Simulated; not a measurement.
# InAg3 (Pm-3m): a series of runs, part 2 of 2

Earlier steps stand in the parts before.

## 6. Single point, PBEsol

input.yaml

```yaml
crystal:
  lattice:
    - [4.144, 0.0, 0.0]
    - [0.0, 4.144, 0.0]
    - [0.0, 0.0, 4.144]
  atoms:
    - { symbol: In, position: [0.0, 0.0, 0.0] }
    - { symbol: Ag, position: [0.5, 0.5, 0.0] }
    - { symbol: Ag, position: [0.5, 0.0, 0.5] }
    - { symbol: Ag, position: [0.0, 0.5, 0.5] }
hamiltonian:
  xc: pbesol
  pseudopotentials: { kind: paw, source: dft }
kpoints:
  mp_grid: { grid: [7, 7, 7] }
scf:
  occupations: { method: fermi_dirac, width: 0.05 }
output:
  forces: true
  stress: true
  eigenvalues: true
  write_density: true
  write_potential: true
  elf: true
  volumetric_format: npy
```

Potentials or basis: built-in PAW earlier set.

The run is started by

```
$ dft run input.yaml --threads 2 --pin off --max-ram 5632MiB --backend cpu --events-out ev --progress --plain --runs-dir out
```

Standard output:

```text
Warning: RAYON_NUM_THREADS=2 ignored (pool sized by the plan → 2); use --threads N
Engine: dft, aarch64-unknown-linux-gnu
Pseudopotentials: kind: paw
Pseudopotential: In, paw, valence charge 21, recommended cutoff 710 eV (normal), In.paw
Pseudopotential: Ag, paw, valence charge 19, recommended cutoff 480 eV (normal), Ag.paw
Functional definition: PBEsol
  exchange = pbesol_x
  correlation = pbesol_c
Crystal: 4 atoms, lattice volume = 71.164 Å³
Basis set: ecut = 710 eV, 3071 PW (Γ), exchange–correlation on 80×80×80 points (8 copies of the dense FFT grid, shifted against one another)
Bands: 47, of which v1, the nominal top of the filled ones, is band 39 counted from 1 (38 counted from 0)
Symmetry: 48 space group operations
Space group: Pm-3m (ITA 221), of the structure as read, at distance tolerance 4.1e-5 Å
k-points: 20 of 343
Non-local potential: In, projectors of the file, l = 0: 3, l = 1: 3, l = 2: 2, l = 3: 2
Non-local potential: Ag, projectors of the file, l = 0: 3, l = 1: 2, l = 2: 2, l = 3: 2
PAW form: soft (Blöchl's): semilocal exchange-correlation on the pseudo side does not see the compensation charge
PAW frozen core: In, regenerated for the run's functional, and the local potential with it (the file was generated under x = pbe(κ = 0.804, μ = 0.2195149727645171), c = pbe(β = 0.06672455060314922))
PAW frozen core: Ag, regenerated for the run's functional, and the local potential with it (the file was generated under x = pbe(κ = 0.804, μ = 0.2195149727645171), c = pbe(β = 0.06672455060314922))
PAW one-centre angular grid: In, 590 points (default); XC on 64 Gauss nodes
PAW one-centre angular grid: Ag, 590 points (default); XC on 64 Gauss nodes
Initial density: superposition of atomic densities (chi_scale 0.1, normalization cell, long waves kept (reshape's long-wave potential 0.00 eV rms))
Initial wavefunctions: pseudopotential atomic-orbital guess
Functional: x = pbesol(κ = 0.804, μ = 0.12345679012345678), c = pbesol(β = 0.046)
SCF iter   1: F=—  HF=-31505.303401 eV  |F-HF|=—  |Δ(HF+E_count)|=         —  Δρ=8.10e-2  dr2=5.74e0  ethr=3.10e-3  ⟨swp⟩=5.8  Hψ=3097  notcnv=0  defer=3
preconditioner: auto → Resta (q_TF=auto, 2.770 Å⁻¹)  ε∞=6.9  [insulator: Δε(μ)=0.150 eV  Ē_g=12.323 eV  σ=0.050 eV  W_gap=0.56  n_scr=26 (ndim 8)  ℏωp=29.9 eV  f_vac=0.000  D(μ)=1.02/eV (n_scr^D=6)  ε∞_Penn≈6.9]
SCF iter   2: F=—  HF=-31503.931522 eV  |F-HF|=—  |Δ(HF+E_count)|=    1.37e0  Δρ=3.29e-2  dr2=9.97e-1  ethr=3.10e-3  ⟨swp⟩=2.0  Hψ=1548  notcnv=0  defer=36
SCF iter   3: F=—  HF=-31503.656051 eV  |F-HF|=—  |Δ(HF+E_count)|=   2.75e-1  Δρ=1.14e-2  dr2=1.26e-1  ethr=1.28e-3  ⟨swp⟩=2.0  Hψ=1189  notcnv=0  defer=36
SCF iter   4: F=—  HF=-31503.619363 eV  |F-HF|=—  |Δ(HF+E_count)|=   3.67e-2  Δρ=1.54e-3  dr2=9.34e-4  ethr=1.62e-4  ⟨swp⟩=2.0  Hψ=1381  notcnv=0  defer=36
SCF iter   5: F=—  HF=-31503.619613 eV  |F-HF|=—  |Δ(HF+E_count)|=   2.50e-4  Δρ=2.55e-4  dr2=3.32e-5  ethr=1.20e-6  ⟨swp⟩=2.8  Hψ=1659  notcnv=0  defer=36
SCF iter   6: F=—  HF=-31503.619621 eV  |F-HF|=—  |Δ(HF+E_count)|=   8.03e-6  Δρ=8.56e-5  dr2=3.16e-6  ethr=4.26e-8  ⟨swp⟩=1.3  Hψ=1038  notcnv=0  defer=36
SCF iter   7: F=—  HF=-31503.619621 eV  |F-HF|=—  |Δ(HF+E_count)|=   3.61e-8  Δρ=4.15e-5  dr2=4.58e-7  ethr=4.05e-9  ⟨swp⟩=2.0  Hψ=1492  notcnv=0  defer=36
SCF iter   8: F=-31503.619621 eV  HF=-31503.619621 eV  |F-HF|=2.39e-9  |Δ(HF+E_count)|=   8.18e-8  Δρ=3.60e-6  dr2=7.15e-9  ethr=1.28e-10  ⟨swp⟩=13.3  Hψ=6284  notcnv=0
SCF 1 converged in 8 iterations: F = -31503.619621 eV  dr2 = 7.15e-9
SCF converged after 8 iterations
Free energy (F): -31503.619621 eV
Harris-Foulkes:  -31503.619621 eV  (|F-HF|=2.39e-9)
Internal energy: -31503.613480 eV  (E = F + TS)
E sigma→0 (E₀):  -31503.616550 eV
Entropy (-TS):   -0.006140 eV (-1.535 meV/atom)
Fermi energy:    18.552203 eV
--- Per-component energies (eV) ---
  E_band       = -1101.854427
  E_kinetic    = 2574.767746
  E_local      = -12208.442648  (includes V_loc(G=0)·N_el)
  E_nonlocal   = 2088.208353
  E_hartree    = 3994.197910
  E_xc         = -691.770640
  E_vxc        = -898.141589  (∫ρ·V_xc dr)
  E_paw        = -15134.193714  (= ΣΔE_a)
  E_vpaw       = -646.644853  (= ΣTr[D̂ρ^β])
  E_aug_tail   = 0.000198  (compensation charges beyond the density's cutoff)
  E_ewald      = -12127.704480
  E_core_change = 1.323796  (= ΣΔE_core)
  E_smearing   = -0.006140  (= −TS)
  E_closure    = 0.000000  (closes the sum)
  Σ components = -31503.619621   (vs F -31503.619621, Δ=0.00e0)
--- Forces (eV/Å), atoms counted from 1 ---
  atom   1  In    -0.00000000     0.00000000     0.00000000
  atom   2  Ag     0.00000000    -0.00000000    -0.00000000
  atom   3  Ag     0.00000000    -0.00000000    -0.00000000
  atom   4  Ag     0.00000000    -0.00000000    -0.00000000
  max |Σ_I F_I| component: 1.16e-28 eV/Å
--- Stress (GPa, compression-positive) ---
       -0.418441       0.000000       0.000000
       -0.000000      -0.418441       0.000000
        0.000000       0.000000      -0.418441
  P = ⅓ Tr σ = -0.4184 GPa (-4.184 kbar)
--- Band table (eV; the first three rows and the last of 20) ---
  k-point 0: bands = ["-96.8997", "-73.7718", "-73.7578", "-73.7578", "-55.4052", "-55.4052", "-55.4052", "-37.2935", "-37.2935", "-37.2935", "-37.2589", "-37.2589", "-37.2589", "-37.1711", "-37.1711", "-37.1711", "3.8351", "3.8351", "3.8717", "3.8717", "3.8717", "9.1055", "11.8316", "12.4962", "12.4962", "12.4962", "12.7150", "12.7150", "14.0698", "14.0698", "14.0698", "14.6946", "14.6946", "15.0381", "15.3266", "15.3266", "15.3266", "18.2953", "18.2953", "18.2953", "21.6432", "23.3533", "23.3533", "26.6960", "26.6960", "26.6960", "27.8549"]
  k-point 1: bands = ["-96.8997", "-73.7712", "-73.7584", "-73.7578", "-55.4052", "-55.4052", "-55.4052", "-37.2913", "-37.2913", "-37.2902", "-37.2596", "-37.2596", "-37.2590", "-37.1747", "-37.1727", "-37.1727", "3.8401", "3.8510", "3.8731", "3.8755", "3.8755", "9.3003", "11.9348", "12.5206", "12.5547", "12.5547", "12.6747", "12.8153", "13.9766", "13.9766", "14.0319", "14.5897", "14.6898", "14.9541", "15.0711", "15.0711", "15.3268", "17.1414", "18.7913", "18.7913", "22.0199", "23.4095", "24.4236", "26.2768", "26.3508", "26.3508", "27.0993"]
  k-point 2: bands = ["-96.8997", "-73.7696", "-73.7601", "-73.7578", "-55.4052", "-55.4052", "-55.4052", "-37.2855", "-37.2855", "-37.2818", "-37.2616", "-37.2616", "-37.2593", "-37.1837", "-37.1764", "-37.1764", "3.8513", "3.8762", "3.8842", "3.8842", "3.8868", "9.8625", "12.1959", "12.5045", "12.5803", "12.7094", "12.7094", "13.0868", "13.7851", "13.7851", "13.9423", "14.3122", "14.5920", "14.5920", "14.6276", "14.7695", "15.3273", "15.4516", "19.9543", "19.9543", "22.0660", "23.6036", "24.9858", "24.9858", "25.3259", "25.7985", "27.3485"]
  k-point 19: bands = ["-96.8997", "-73.7629", "-73.7622", "-73.7622", "-55.4053", "-55.4053", "-55.4053", "-37.3039", "-37.3032", "-37.3032", "-37.2679", "-37.2283", "-37.2283", "-37.2278", "-37.1562", "-37.1562", "3.8422", "3.8422", "3.8428", "3.9515", "3.9515", "10.8269", "12.4205", "12.5442", "12.5442", "13.3113", "13.3113", "13.4044", "13.9265", "14.1318", "14.1318", "14.2377", "14.2377", "14.8398", "14.8398", "15.1113", "15.5587", "16.5906", "16.5906", "17.4385", "18.7967", "20.7026", "20.7026", "21.5849", "31.5439", "31.5439", "31.8188"]
```

It took 4.9 s on 2 threads of Arm Neoverse V2, shared host; peak memory 0.47 GiB.

Results:

```yaml
Free_energy: -31503.6196 eV
Pressure: -0.4 GPa
Band_gap_on_the_k_mesh: none (metal or under the smearing width)
```

Caveat: the PAW data sets come from PBE, with cores solved anew for the run's functional, which leaves a small shift of forces and pressure.

## 7. The runs side by side

| potentials or basis | cutoff (eV) | gap on the mesh (eV) | pressure (GPa) |
| --- | --- | --- | --- |
| built-in PAW | 420 | none | -0.4 |
| JTH PAW | 9000 | none | -0.4 |
| PseudoDojo standard (PBEsol files) | 1116 | none | -0.3 |
| PseudoDojo stringent (PBEsol files) | 1116 | none | -0.4 |
| built-in PAW earlier set | 710 | none | -0.4 |

Alike in all rows: task single point; level PBEsol; no spin polarisation; cell as given; k mesh 7 × 7 × 7; smearing fermi-dirac 0.05 eV.

Caveats: the PAW data sets come from PBE, with cores solved anew for the run's functional, which leaves a small shift of forces and pressure (some runs).

Total energies depend on the potentials used, so only differences within one code and one set of settings carry meaning.
